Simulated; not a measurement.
# LiPt: eigenvalues along the path

```
Li Pt
1.0
     2.74628    0.00000    0.00000
    -1.37314    2.37835    0.00000
     0.00000    0.00000    4.17047
Li Pt
1 1
Direct
  0.00000 0.00000 0.50000
  0.66667 0.33333 0.00000
```

Atom numbers follow the list: Li1, Pt2.

The cell is the one relaxed in the Materials Project (mp-11807), not relaxed further here; entries there can be hypothetical.

Spin polarisation is left out, and whether a magnetic state lies lower isn't shown here.

Spin–orbit coupling is left out, though it moves levels of the heavy atoms by tenths of an eV or more.

Method: DFT, LDA, all-electron LAPW, scalar-relativistic.

Settings: a Γ-centred 14×14×8 k mesh, Fermi–Dirac smearing of 0.03 eV, basis error target 0.5 meV/atom, no spin polarisation.

Path points, in fractions of the reciprocal vectors: Γ (0.000, 0.000, 0.000), M (0.500, 0.000, 0.000), K (0.333, 0.333, 0.000), A (0.000, 0.000, 0.500), L (0.500, 0.000, 0.500), H (0.333, 0.333, 0.500). Levels in eV from the Fermi level; bands 18 to 25, counted from the lowest band of the run. The gap is zero.

```
# k(1/Å) point b18 b19 b20 b21 b22 b23 b24 b25
0.000 Γ -8.18 -4.60 -3.22 -3.22 -0.87 -0.87 0.48 7.60
0.264 - -7.81 -4.48 -3.41 -2.94 -1.79 -0.94 1.60 7.56
0.528 - -6.85 -4.27 -3.62 -2.94 -2.16 -1.12 3.30 7.37
0.793 - -6.05 -4.11 -3.82 -2.84 -1.34 -1.04 5.06 6.67
1.057 - -6.04 -4.38 -3.62 -1.51 -1.08 0.05 5.03 6.62
1.321 M -6.13 -4.56 -3.39 -1.58 0.27 0.54 3.77 7.34
1.473 - -5.99 -4.52 -3.37 -1.72 -0.55 1.33 3.77 7.57
1.626 - -5.58 -4.38 -3.30 -2.08 -1.45 2.10 3.78 7.89
1.778 - -4.96 -4.16 -3.20 -2.56 -2.28 2.65 3.75 7.23
1.931 - -4.23 -3.87 -3.13 -3.04 -2.98 2.97 3.60 6.87
2.084 K -3.63 -3.62 -3.56 -3.37 -3.07 3.21 3.34 6.80
2.389 - -4.31 -4.01 -3.59 -3.08 -2.67 2.23 4.72 6.86
2.694 - -4.85 -4.40 -3.90 -3.48 -1.89 0.30 6.22 6.80
2.999 - -6.41 -4.12 -3.94 -3.19 -1.65 -1.30 3.91 7.33
3.304 - -7.69 -4.45 -3.48 -2.84 -1.98 -0.97 1.85 7.54
3.609 Γ -8.18 -4.60 -3.22 -3.22 -0.87 -0.87 0.48 7.60
3.759 - -8.16 -4.54 -3.22 -3.22 -0.87 -0.87 0.22 7.97
3.910 - -8.11 -4.37 -3.21 -3.21 -0.89 -0.89 -0.44 8.93
4.061 - -8.05 -4.06 -3.21 -3.21 -1.25 -0.91 -0.91 10.21
4.211 - -8.00 -3.65 -3.20 -3.20 -2.03 -0.93 -0.93 11.56
4.362 A -7.98 -3.34 -3.20 -3.20 -2.47 -0.94 -0.94 12.33
4.626 - -7.58 -3.41 -3.21 -2.93 -2.85 -1.02 -0.63 12.53
4.890 - -6.56 -3.71 -3.55 -2.89 -2.14 -1.22 -0.08 12.21
5.155 - -5.86 -4.19 -3.00 -2.45 -1.47 -1.03 0.48 10.44
5.419 - -5.97 -4.62 -2.10 -1.66 -0.76 0.06 0.94 7.75
5.683 L -6.08 -4.77 -1.95 -1.73 0.54 0.98 1.14 5.58
5.836 - -5.94 -4.73 -1.93 -1.89 -0.35 1.29 1.94 5.53
5.988 - -5.53 -4.60 -2.29 -1.90 -1.32 1.65 3.14 5.40
6.141 - -4.91 -4.39 -2.78 -2.20 -1.85 2.10 4.37 5.24
6.293 - -4.20 -4.12 -3.24 -2.94 -1.82 2.50 5.07 5.65
6.446 H -3.92 -3.67 -3.52 -3.42 -1.81 2.68 5.08 5.97
6.751 - -4.29 -4.26 -3.28 -2.87 -1.90 2.06 3.26 7.00
7.056 - -4.52 -4.29 -4.23 -2.28 -2.07 0.47 1.06 9.25
7.361 - -6.08 -4.01 -3.72 -2.79 -1.62 -1.43 0.18 11.94
7.666 - -7.45 -3.47 -3.18 -2.95 -2.82 -1.05 -0.54 12.58
7.971 A -7.98 -3.34 -3.20 -3.20 -2.47 -0.94 -0.94 12.33
```

Run time: the run behind this (2 atoms in its input) took 52 s of wall time on one thread of Arm Neoverse V1, with a peak memory of 0.47 GiB. Command: `dft run input.yaml --threads 1 --pin off --max-ram 2048MiB --backend cpu --events-out ev --progress --plain --runs-dir out`. The host was shared, and the program was a development build.
